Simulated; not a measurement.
All cells below were computed with r2SCAN (plane-wave PAW, no spin polarisation, atoms fixed as given).

**Question.** Rank them by band gap on the k mesh, smallest first (a metal counts as zero).
A.
Rb2HfF6 (500 eV, 5×5×5 mesh on the cell that ran, as a rule the primitive one, fermi-dirac 0.1 eV)
Space group P-3m1 (No. 164). a = 6.182 Å, b = 6.182 Å, c = 4.853 Å, α = 90.00°, β = 90.00°, γ = 120.00°
```csv
atom,site,symmetry,x,y,z
Hf,1a,-3m.,0.0000,0.0000,0.0000
F,6i,.m.,0.1670,0.8330,0.2060
Rb,2d,3m.,0.3333,0.6667,0.6910
```
B.
Ta (500 eV, 14×14×14 mesh on the cell that ran, as a rule the primitive one, gaussian 0.1541 eV)
```cif
data_structure
_symmetry_space_group_name_H-M 'Im-3m'
_symmetry_Int_Tables_number 229
_cell_length_a 3.2883
_cell_length_b 3.2883
_cell_length_c 3.2883
_cell_angle_alpha 90.000
_cell_angle_beta 90.000
_cell_angle_gamma 90.000
_cell_volume 35.56
loop_
_atom_site_label
_atom_site_type_symbol
_atom_site_symmetry_multiplicity
_atom_site_Wyckoff_symbol
_atom_site_fract_x
_atom_site_fract_y
_atom_site_fract_z
_atom_site_occupancy
Ta1 Ta 2 a 0.00000 0.00000 0.00000 1
```
C.
GaAgS2 (500 eV, 5×5×5 mesh on the cell that ran, as a rule the primitive one, gaussian 0.0316 eV)
```cif
data_structure
_symmetry_space_group_name_H-M 'Cc'
_symmetry_Int_Tables_number 9
_cell_length_a 8.0092
_cell_length_b 7.9923
_cell_length_c 6.2041
_cell_angle_alpha 90.000
_cell_angle_beta 128.420
_cell_angle_gamma 90.000
_cell_volume 311.15
loop_
_atom_site_label
_atom_site_type_symbol
_atom_site_symmetry_multiplicity
_atom_site_Wyckoff_symbol
_atom_site_fract_x
_atom_site_fract_y
_atom_site_fract_z
_atom_site_occupancy
S1 S 4 a 0.66100 0.65900 0.77300 1
Ga1 Ga 4 a 0.00400 0.62130 0.98900 1
S2 S 4 a 0.10700 0.61800 0.71300 1
Ag1 Ag 4 a 0.00000 0.09470 0.00000 1
```

**Answer.** B (metal), C (1.92 eV), A (6.99 eV).

Origins: GaAgS2, a database entry at a rescaled volume; Ta, a known structure type with other elements, at an estimated volume; Rb2HfF6, a database entry at a rescaled volume. Caveats for one or more cells: many states at the Fermi level without spin polarisation, so a magnetic state may lie lower; wide smearing.

Time and hardware: 3 timed runs behind this needed 20 s to 2 min of wall time each, on one thread (processor not recorded). The program was a development build.
